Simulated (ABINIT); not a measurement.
# LiO in ABINIT: convergence with pawecutdg

Input of the first run (pawecutdg 23.7); the others differ in this setting and in those tied to it:

run.abi

```
pp_dirpath "./"
pseudos "O.LDA_PW-JTH.xml, Li.LDA_PW-JTH.xml"

acell 3*1.0
rprim
     5.0486036529     0.0000000000     0.0000000000
     0.0000000000     5.0486036529     0.0000000000
     0.0000000000     0.0000000000     4.0286731100
ntypat 2
znucl 8 3
natom 2
typat 1 2
xcart
     1.3426850571     1.3010828084     1.0536464365
     0.0386314228     0.0437769359    -0.0383248427 Angstrom
chkprim 0
chksymtnons 0
tolsym 1.0e-6

ecut 625.861884 eV
pawecutdg 23.7
pawxcdev 0

kptopt 1
ngkpt 10 10 12
nshiftk 1
shiftk 0.0 0.0 0.0

ixc -116133

nband 9
occopt 6
tsmear 0.00183747

nstep 100
tolvrs 1.0e-9

iomode 3
prtwf 0
prtden 0
prteig 0
prtebands 0
enunit 2
```

Potentials or basis: JTH PAW LDA v2.0.

Launch:

```console
$ abinit run.abi > log 2>&1
```

The cell isn't the ideal one: atoms moved at random, drawn with an rms of 0.05 Å.

The cell comes from a database or a generator and needn't be the stable form of this composition.

Hardware: 1 thread of Arm Neoverse V1, on a shared host.

| pawecutdg | energy less the tightest run (meV/atom) | largest force (eV/Å) | SCF cycles | CPU time (s) | peak memory (GiB) |
| --- | --- | --- | --- | --- | --- |
| 23.7 | -0.01 | 0.127 | 9 | 60 | 0.16 |
| 27.6 | 0.07 | 0.130 | 9 | 61 | 0.16 |
| 34.5 | -0.02 | 0.132 | 9 | 61 | 0.16 |
| 41.4 | -0.01 | 0.132 | 9 | 61 | 0.16 |
| 50.6 | 0.03 | 0.131 | 10 | 66 | 0.16 |
| 62.1 | 0.02 | 0.130 | 10 | 67 | 0.16 |
| 75.9 | 0.00 | 0.130 | 10 | 67 | 0.17 |

Against the tightest run, the energy stays within 1 meV/atom from 23.7 on; the largest force stays within 0.005 eV/Å from 23.7 on. The tightest run that finished is the yardstick and may itself not be fully converged.

Caveat, for the tightest run too: the PAW data sets were made with another functional, which shifts forces and pressure a little; an odd number of electrons without spin polarisation forces a metal; a magnetic or distorted state may lie lower.
